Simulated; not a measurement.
**TlI under changes of volume**

One of the cells (36.991 Å³/atom); the others are scaled copies at fixed shape and fractional positions:

```xyz
2
Lattice="4.1980 0.0000 0.0000 0.0000 4.1980 0.0000 0.0000 0.0000 4.1980" Properties=species:S:1:pos:R:3 pbc="T T T"
Tl    0.0000    0.0000    0.0000
I     2.0990    2.0990    2.0990
```

```yaml
Program: an electronic-structure code
Functional: PBE
Potentials_or_basis: built-in PAW
Cutoff: "420 eV (not typed: the program's choice for these potentials)"
k_mesh: 6 × 6 × 6
Occupations: fermi-dirac, width 0.05 eV
Spin: no spin polarisation
```

| volume (Å³/atom) | energy over the lowest point (meV/atom) | pressure (GPa) | gap on the mesh (eV) |
| --- | --- | --- | --- |
| 34.772 | 35.75 | 2.8 | 1.38 |
| 35.511 | 24.08 | 2.2 | 1.47 |
| 36.251 | 15.06 | 1.7 | 1.54 |
| 36.991 | 8.38 | 1.2 | 1.62 |
| 37.731 | ? | ? | ? |
| 38.471 | 1.07 | 0.4 | 1.75 |
| 39.211 | 0.00 | 0.1 | 1.81 |

Q: What does the run at 37.731 Å³/atom give?

A: Energy over the lowest point 3.80 meV/atom; pressure 0.8 GPa; gap on the mesh 1.68 eV.

Worked out: A Birch-Murnaghan fit of order 3 (a polynomial in V^(-2/3)) to the other rows has its minimum at 39.37 Å³/atom, just outside them, with B0 = V·E''(V) = 16.5 GPa and B' = 5.3. It gives 3.80 meV/atom at 37.731 Å³/atom, against the run's 3.80, and -dE/dV = 0.8 GPa, against 0.8. A straight line through the other rows of the gap, of slope 3.55 eV per unit of ln V, gives 1.68 eV, against the run's 1.68.

Energies are extrapolated to zero smearing.

Caveats: spin-orbit coupling is left out, which as a rule narrows the gap of such compounds by several tenths of an eV.

A mesh can miss the band edges.

Time and hardware: 7 timed runs behind this (PBE single point; inputs of 2 atoms) needed 1.6 to 1.7 s of wall time each (median 1.6 s), on 2 threads of Arm Neoverse N1. Launch command: `dft run input.yaml --threads 2 --pin off --max-ram 5632MiB --backend cpu --events-out ev --progress --plain --runs-dir out`. The hosts were shared, and the program was a development build.
